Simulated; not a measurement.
# NaCNO: one contact scaled

An exercise on one series of results from a longer session: the logs are not shown, and one member is left open.

Computed with an electronic-structure code (DFT LDA, with the methods named in each step, unless a step's input says otherwise).

**The structure to begin with**

It takes space group R3m (No. 160, trigonal). Conventional cell: a = 3.673 Å, b = 3.673 Å, c = 15.195 Å, α = 90.00°, β = 90.00°, γ = 120.00°. Na (site symmetry 3m) is surrounded by 3 N at 2.47 Å and 3 O at 2.52 Å. C (site symmetry 3m) has 1 N at 1.19 Å and 1 O at 1.23 Å as nearest neighbours. N (site symmetry 3m) has 1 C at 1.19 Å as nearest neighbours. O (site symmetry 3m) has 1 C at 1.23 Å as nearest neighbours.

As a file:

```
Na C N O
1.0
     1.83629    1.06018    5.06487
    -1.83629    1.06018    5.06487
     0.00000   -2.12037    5.06487
Na C N O
1 1 1 1
Direct
  0.50524 0.50524 0.50524
  0.00078 0.00078 0.00078
  0.92220 0.92220 0.92220
  0.08178 0.08178 0.08178
```

Atoms are numbered in the order of the input: Na1, C2, N3, O4.

Set-up of the first run:

Input file input.yaml:

```yaml
crystal:
  lattice:
    - [1.8362941924, 1.0601849463, 5.064873833]
    - [-1.8362941924, 1.0601849463, 5.064873833]
    - [0.0, -2.1203698926, 5.064873833]
  atoms:
    - { symbol: Na, position: [0.50524, 0.50524, 0.50524] }
    - { symbol: C, position: [0.000782, 0.000782, 0.000782] }
    - { symbol: "N", position: [0.922202, 0.922202, 0.922202] }
    - { symbol: O, position: [0.081775, 0.081775, 0.081775] }
kpoints:
  mp_grid: { grid: [6, 6, 6] }
scf:
  occupations: { method: fermi_dirac, width: 0.03 }
hamiltonian:
  xc: lda
  pseudopotentials: { kind: paw }
output:
  forces: true
  stress: true
  eigenvalues: true
  efg: { contact_densities: true }
  populations: true
```

Started as:

```bash
$ dft run input.yaml --threads 1 --pin off --max-ram 3072MiB --backend cpu --events-out ev --progress --plain --runs-dir out
```

Steps of the session up to this table: Shortest bond scaled by 1, PAW; Shortest bond scaled by 0.95, PAW; Shortest bond scaled by 0.9, PAW; Shortest bond scaled by 0.85, PAW; Shortest bond scaled by 0.7, PAW; Shortest bond scaled by 0.7, PAW (source dft).

One table of the session follows, with a row left open; its other results are not shown here.

| method | length (Å) | F from the given length (eV/cell) | force along the bond (eV/Å) | pressure (GPa) | gap on the k mesh (eV) | largest force (eV/Å) |
| --- | --- | --- | --- | --- | --- | --- |
| PAW | 0.836 | 14.070 | 115.508 | 73.85 | 4.10 | 118.534 |
| PAW | 1.015 | ? | ? | ? | ? | ? |
| PAW | 1.075 | 0.882 | 16.805 | 6.91 | 4.51 | 18.610 |
| PAW | 1.134 | 0.189 | 6.935 | -0.29 | 4.37 | 8.151 |
| PAW | 1.194 | 0.000 | -0.208 | -5.03 | 4.12 | 0.976 |
| PAW (source dft) | 0.836 | – | 117.932 | 75.63 | 4.15 | 120.948 |

Estimate the missing values for PAW, 1.015.

As computed: F from the given length (eV/cell): 2.273; force along the bond (eV/Å): 30.560; pressure (GPa): 17.09; gap on the k mesh (eV): 4.52; largest force (eV/Å): 32.814. In the column «F from the given length (eV/cell)» it lies between PAW, 1.075 (0.882) and PAW, 0.836 (14.070).

Cost: 6 timed runs behind this (inputs of 4 atoms) needed 2.6 to 6.4 s of wall time each (median 2.6 s), on one thread of Intel Xeon 6975P-C (Granite Rapids). The hosts were shared, and the program was a development build.
